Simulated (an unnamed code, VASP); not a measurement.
Given: the input of a run of VASP 6.6.1 on InAs.

File INCAR:

```
SYSTEM = InAs
PREC = Accurate ; ENCUT = 600
EDIFF = 1E-6 ; ISMEAR = -1
SIGMA = 0.05 ; LREAL = .FALSE.
LASPH = .TRUE. ; NELM = 60
ALGO = Fast ; ISIF = 3
LWAVE = .FALSE. ; LCHARG = .FALSE.
GGA = B5 ; ALDAX = 1.0
AGGAX = 1.0 ; AGGAC = 1.0
ALDAC = 0.0 ; IBRION = 2
NSW = 60 ; EDIFFG = -0.02
```

KPOINTS

```
regular mesh
0
G
  7 7 4
  0 0 0
```

File POSCAR:

```
InAs
1.0
    4.3113997005      0.0000000000      0.0000000000
   -2.1556998503      3.7337816665      0.0000000000
    0.0000000000      0.0000000000      7.0887855800
In As
2 2
Direct
    0.3333333333      0.6666666667      0.0005881400
    0.6666666667      0.3333333333      0.5005881400
    0.3333333333      0.6666666667      0.3749118600
    0.6666666667      0.3333333333      0.8749118600
```

Potentials or basis: VASP PAW PBE potentials, release 64 (In_d, As).

Command:

```bash
$ cat potpaw_PBE.64/In_d/POTCAR potpaw_PBE.64/As/POTCAR > POTCAR
$ mpirun -np 1 vasp_std > vasp.out
```

Q: Translate it to the unnamed code. Potentials there: unnamed-code PAW.

A: As run (the cutoff follows the program's own potentials):

The input input.yaml:

```yaml
crystal:
  lattice:
    - [4.3113997005, 0.0, 0.0]
    - [-2.1556998503, 3.7337816665, 0.0]
    - [0.0, 0.0, 7.08878558]
  atoms:
    - { symbol: In, position: [0.3333333333, 0.6666666667, 0.00058814] }
    - { symbol: In, position: [0.6666666667, 0.3333333333, 0.50058814] }
    - { symbol: As, position: [0.3333333333, 0.6666666667, 0.37491186] }
    - { symbol: As, position: [0.6666666667, 0.3333333333, 0.87491186] }
hamiltonian:
  xc: blyp
  pseudopotentials: { kind: paw }
kpoints:
  mp_grid: { grid: [7, 7, 4] }
scf:
  occupations: { method: fermi_dirac, width: 0.05 }
output:
  forces: true
  stress: true
relax:
  f_tol: 0.01
  max_steps: 40
  cell: { stress_tol: 0.05 }
```

Potentials or basis: unnamed-code PAW.

Command:

```console
$ dft run input.yaml --threads 2 --pin off --max-ram 5632MiB --backend cpu --events-out ev --progress --plain --runs-dir out
```

Both were run:

|  | VASP | unnamed code | unnamed code less VASP |
| --- | --- | --- | --- |
| relaxed volume (Å³/atom) | 31.56 | 31.48 | -0.085 |
| relaxed cell length with the largest relative difference (Å) | 4.459 | 4.453 | -0.0054 |
| energy change over the relaxation (meV/atom) | -45 | -42 | +2.8 |

The two sets of potentials don't hold the same shells in valence.

Caveats: the PAW data sets were made with another functional, which shifts forces and pressure a little (VASP); the plane-wave basis is chosen anew once the cell has moved, so the energies of steps on either side of that aren't comparable (unnamed code); the PAW data sets come from PBE, with cores solved anew for the run's functional, which leaves a small shift of forces and pressure (unnamed code).

Run times:

- unnamed code: 37 s of wall time on 2 threads of an Intel Xeon at 2.5 GHz (Skylake/Cascade Lake), started by `dft run input.yaml --threads 2 --pin off --max-ram 5632MiB --backend cpu --events-out ev --progress --plain --runs-dir out`.

Each run was timed once on a shared host, so it is rough. The unnamed code's time covers its whole relaxation, of 5 steps. The unnamed code was a development build.
